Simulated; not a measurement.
What strain does to HBr (Cmc2_1)

HBr (started from an entry of an open crystallographic database) with hydrogen sites as listed, relaxed with r2SCAN+rVV10. Space group Cmc2_1 (No. 36), orthorhombic; a = 6.113 Å, b = 5.226 Å, c = 5.383 Å in the conventional setting, 21.49 Å³ an atom. H has 1 Br at 1.45 Å; Br has 1 H at 1.45 Å.

The axes x, y and z are those of this cell:
```yaml
crystal:
  lattice:
    - [3.05628, -2.61301, 0.00000]
    - [3.05628, 2.61301, 0.00000]
    - [0.00000, 0.00000, 5.38278]
  atoms:
    - { symbol: H, position: [0.94010, 0.05990, 0.18434] }
    - { symbol: H, position: [0.05990, 0.94010, 0.68434] }
    - { symbol: Br, position: [0.74271, 0.25729, 0.99466] }
    - { symbol: Br, position: [0.25729, 0.74271, 0.49466] }
```

Unstrained: With PBE the gap is 4.615 eV and direct, at Γ. With r2SCAN the gap is 5.240 eV and direct, at Γ. The lowest empty level at Y lies only 30 meV higher, so the place of the conduction bottom isn't settled. With HSE06 the gap is 5.929 eV and direct, at Γ. Meshes: PBE 6×6×6, r2SCAN 6×6×6, HSE06 4×4×4. Strains are changes of length per length, and xy shears are angles. After each strain the atoms were relaxed again with r2SCAN+rVV10 in this cell and within any symmetry left, so distortions that break it or need a larger cell weren't tested; points keep the names that they have in the unstrained zone. Calculated for a static, non-magnetic cell.

Changes of the least gap in eV (an overlap counts as a negative gap):
```tsv
strain	volume change (%)	space group	PBE	r2SCAN	HSE06
epitaxial +3.47 % in the xy plane, free normal strain -2.60 %	+4.3	Cmc2_1	+0.083	+0.079	+0.081
xy shear, engineering strain (angle) +5.42 %	-0.1	P2_1	-0.018	-0.019	-0.019
uniaxial +1.37 % along y	+1.4	Cmc2_1	-0.009	-0.011	-0.011
biaxial -1.88 % in x and y, z held	-3.7	Cmc2_1	-0.029	-0.130	-0.025
```

Epitaxial +3.47 % in the xy plane, free normal strain -2.60 %. HSE06: the gap goes from 5.929 to 6.010 eV (+0.081 eV). Stress change with PBE, compression positive: xx -0.43, yy -0.40, zz -0.11 GPa.

Xy shear, engineering strain (angle) +5.42 %. HSE06: the gap goes from 5.929 to 5.910 eV (-0.019 eV). Stress change with PBE, compression positive: xx +0.06, yy +0.04, zz -0.01, xy -0.29 GPa.

Uniaxial +1.37 % along y, other directions held. HSE06: the gap goes from 5.929 to 5.918 eV (-0.011 eV). Stress change with PBE, compression positive: xx -0.09, yy -0.18, zz -0.12 GPa.

Biaxial -1.88 % in x and y, z held. r2SCAN: the gap goes from 5.240 to 5.110 eV (-0.130 eV); the edges move from Γ to Γ → Y. HSE06: the gap goes from 5.929 to 5.904 eV (-0.025 eV). Stress change with PBE, compression positive: xx +0.42, yy +0.42, zz +0.30 GPa.

Spin-orbit coupling is left out.

The meshes of the hybrids are coarse, so their gaps aren't converged to the digits shown.

Wall times with 4 atoms in the input: PBE single point (5 runs), 2.4 to 4.5 s each; r2SCAN single point (5 runs), 5 to 8.8 s each; HSE06 single point (5 runs), 31 to 48 s each. They ran on 4 threads of Arm Neoverse V1. Launch command: `dft run input.yaml --threads 4 --pin off --max-ram 4608MiB --backend cpu --events-out ev --progress --plain --runs-dir out`. This isn't a like-for-like benchmark. The hosts were shared, and the program was a development build.
